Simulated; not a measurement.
## CuAu: the effect of functional

The system is CuAu.

```
Au Cu
1.0
     1.47136    0.84949    4.33965
    -1.47136    0.84949    4.33965
     0.00000   -1.69898    4.33965
Au Cu
1 1
Direct
  0.00000 0.00000 0.00000
  0.50000 0.50000 0.50000
```

The cell comes from a database or a generator and needn't be the stable form of this composition.

The cell isn't the ideal one: volume scaled by 1.06.

Alike in all runs:

| Item | Value |
| --- | --- |
| Program | unnamed code |
| Task | single point |
| Potentials or basis | all-electron LAPW, scalar-relativistic |
| Cutoff | 261 eV (chosen from the basis error) |
| Basis error allowed | 0.001 eV/atom |
| k mesh | 11 × 11 × 11 |
| Occupations | fermi-dirac, width 0.05 eV |
| Spin | no spin polarisation |

```csv
functional,pressure (GPa)
LDA,?
PBEsol,-14.0
r2SCAN,-10.9
```

Problem. What does the run with functional LDA give?

Solution. Pressure -18.2 GPa.

Runs at the PBE level aren't shown here.

Wall-clock times with 2 atoms in the input: PBEsol single point, 52 s; LDA single point, 61 s; r2SCAN single point, 69 s. They ran on one thread of Intel Xeon at 2.7 GHz. The times give a sense of scale, and aren't a controlled comparison. The hosts were shared, so the times are rough. The program was a development build.
